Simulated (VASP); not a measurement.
The system is Zn2SeS.

```xyz
4
Lattice="3.9093 0.0000 0.0000 0.0000 3.9093 0.0000 0.0000 0.0000 5.5221" Properties=species:S:1:pos:R:3 pbc="T T T"
Zn    1.9546    0.0000    4.2137
Zn    0.0000    1.9546    1.3084
Se    0.0000    0.0000    2.7611
S     1.9546    1.9546    0.0000
```

The cell comes from a database or a generator and needn't be the stable form of this composition.

- Program: VASP 6.6.1
- Task: relaxation of cell and atoms
- Functional: PBE
- Potentials or basis: VASP PAW PBE potentials, release 64 (Zn, Se, S)
- Cutoff: 600 eV
- k mesh: 8 × 8 × 6
- Occupations: gaussian, width 0.02 eV
- Spin: no spin polarisation

At the start: pressure 2.4 GPa; volume 21.10 Å³/atom.

Problem. Where does the relaxation end?

Solution. Over 5 steps the energy falls by 5.6 meV/atom and the volume is 21.86 Å³/atom (+3.6 %); space group P-4m2 (No. 115, to 0.05 Å).

Step by step:
```tsv
step	energy change (eV)	largest force (eV/Å)	pressure (GPa)	volume (Å³)
1	0.0000	0.0209	2.43	84.39
2	-0.0208	0.0155	-0.62	88.36
3	-0.0226	0.0082	0.02	87.46
4	-0.0226	0.0088	-0.05	87.52
5	-0.0226	0.0043	0.00	87.45
```

Final structure:
```xyz
4
Lattice="3.9554 0.0000 0.0000 0.0000 3.9554 0.0000 0.0000 0.0000 5.5896" Properties=species:S:1:pos:R:3 pbc="T T T"
Zn    1.9777    3.9554    4.2656
Zn    0.0000    1.9777    1.3240
Se    0.0000    0.0000    2.7948
S     1.9777    1.9777    0.0000
```

Timing: the PBE cell relaxation behind this (4 atoms in its input) needed 4.5 min (wall time) on one MPI rank of Intel Xeon Platinum 8559C (Emerald Rapids). The command was `mpirun -np 1 vasp_std > vasp.out`. The host was shared, so the time is rough.
